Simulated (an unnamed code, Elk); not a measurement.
## Deep levels in CuPd

```yaml
crystal:
  lattice:
    - [2.98800, 0.00000, 0.00000]
    - [0.00000, 2.98800, 0.00000]
    - [0.00000, 0.00000, 2.98800]
  atoms:
    - { symbol: Cu, position: [0.00000, 0.00000, 0.00000] }
    - { symbol: Pd, position: [0.50000, 0.50000, 0.50000] }
```

Atom numbers follow the list: Cu1, Pd2.

Conventional cell: a = 2.988 Å, b = 2.988 Å, c = 2.988 Å, α = 90.00°, β = 90.00°, γ = 90.00°. Cu (atom 1) has 8 Pd at 2.59 Å as nearest neighbours. Around Pd (atom 2) lie 8 Cu at 2.59 Å.

The cell is COD entry 9008813, as deposited and not checked against the literature; nothing was relaxed.

Spin polarisation is left out, and whether a magnetic state lies lower isn't shown here.

The calculation used DFT, PBE, all-electron APW+lo, Dirac cores, scalar-relativistic bands (Elk 11.2.3 with local patches).

Settings: a Γ-centred 10×10×10 k mesh, Fermi–Dirac smearing of 0.0544 eV, R·Kmax = 8 on the mean sphere radius, lmax = 10, no spin polarisation; the unnamed code's LAPW agrees with Elk's plain run of this crystal in finding no gap (where the two part, Elk's levels and gaps are left out).

Levels are Kohn–Sham eigenvalues in eV below the Fermi level. Cores are solved by the Dirac equation on point nuclei, without Breit or QED terms; the bands are scalar-relativistic. These are initial-state values: measured binding energies are usually larger (except deep s levels of the heaviest atoms), while splittings and shifts carry over better.

Cu1 (sphere radius 2.16 bohr, 27.72 e inside): 1s 8846.1, 2s 1059.50, 2p1/2 927.76, 2p3/2 907.27, 3s 111.74
Pd2 (sphere radius 2.34 bohr, 44.44 e inside): 1s 24151.9, 2s 3524.5, 2p1/2 3269.0, 2p3/2 3109.6, 3s 634.44, 3p1/2 533.63, 3p3/2 505.84, 3d3/2 327.42, 3d5/2 321.88

Problem. What are the spin–orbit splittings of the core shells of Cu1?

Solution. 2p 20.5 eV.

Shifts from these values (positive: deeper below the Fermi level) under changes of the run:

| change | Cu1 1s (eV) | Cu1 3s (eV) | Pd2 1s (eV) | Pd2 3d5/2 (eV) |
| --- | --- | --- | --- | --- |
| volume scaled by 1.06 | -0.10 | -0.13 | -0.10 | -0.12 |
| functional AM05 | -16.51 | -0.56 | -28.61 | +0.11 |
| volume scaled by 0.9405 | +0.11 | +0.15 | +0.10 | +0.13 |
| volume scaled by 1.03 | -0.05 | -0.07 | -0.05 | -0.06 |
| functional PBEsol | -8.18 | -0.32 | -13.74 | +0.04 |

Wall times with 2 atoms in the input: unnamed code, 60 s, on one thread of Intel Xeon 6975P-C (Granite Rapids), where recorded. Each time covers all that its run computed. Some hosts were shared, and the unnamed code was a development build.
